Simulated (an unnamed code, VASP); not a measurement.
## One calculation of TiO, two programs

```xyz
2
Lattice="2.9900 0.0000 0.0000 -1.4950 2.5894 0.0000 0.0000 0.0000 3.1939" Properties=species:S:1:pos:R:3 pbc="T T T"
Ti    1.4950    0.8631    0.0000
O     0.0000    0.0000    1.5970
```

Change from the starting cell: volume scaled by 0.96.

Alike in both runs: task single point; functional PBEsol; k mesh 10 × 10 × 8; occupations fermi-dirac, width 0.05 eV; no spin polarisation.

|  | VASP | unnamed code |
| --- | --- | --- |
| version | VASP 6.6.1 | unnamed code |
| potentials or method | VASP PAW PBE potentials, release 64 (Ti_sv, O) | unnamed-code PAW |
| plane-wave cutoff (eV) | 520 | 420 |
| valence electrons in the cell | 18 | 18 |

|  | VASP | unnamed code | unnamed code less VASP |
| --- | --- | --- | --- |
| gap on the k mesh at the Fermi level (eV) | none | none | - |
| pressure (GPa) | -38.4 | -38.5 | -0.17 |
| largest component of the traceless stress (GPa) | 14.06 | 14.02 | -0.037 |

A gap of «none» marks a metal or a gap that the smearing closes.

Caveats: semilocal functionals often make such compounds metallic where correlation or magnetic order opens a gap, which also shifts bond lengths; the cell as given lies far from equilibrium (VASP); the potentials were made for another functional, which shifts forces and pressure (VASP); the pressure holds a Pulay correction of +0.6 GPa for the finite cutoff (unnamed code); the PAW data sets come from PBE, with cores solved anew for the run's functional, which leaves a small shift of forces and pressure (unnamed code).

Time and hardware:

- unnamed code: 2.5 s of wall time on 1 thread of an Intel Xeon at 2.3 GHz, started by `dft run input.yaml --threads 1 --pin off --max-ram 3584MiB --backend cpu --events-out ev --progress --plain --runs-dir out`.

Each run was timed once on a shared host, so it is rough. A time includes anything else that the run computed. The unnamed code was a development build. These times show the scale of the cost.
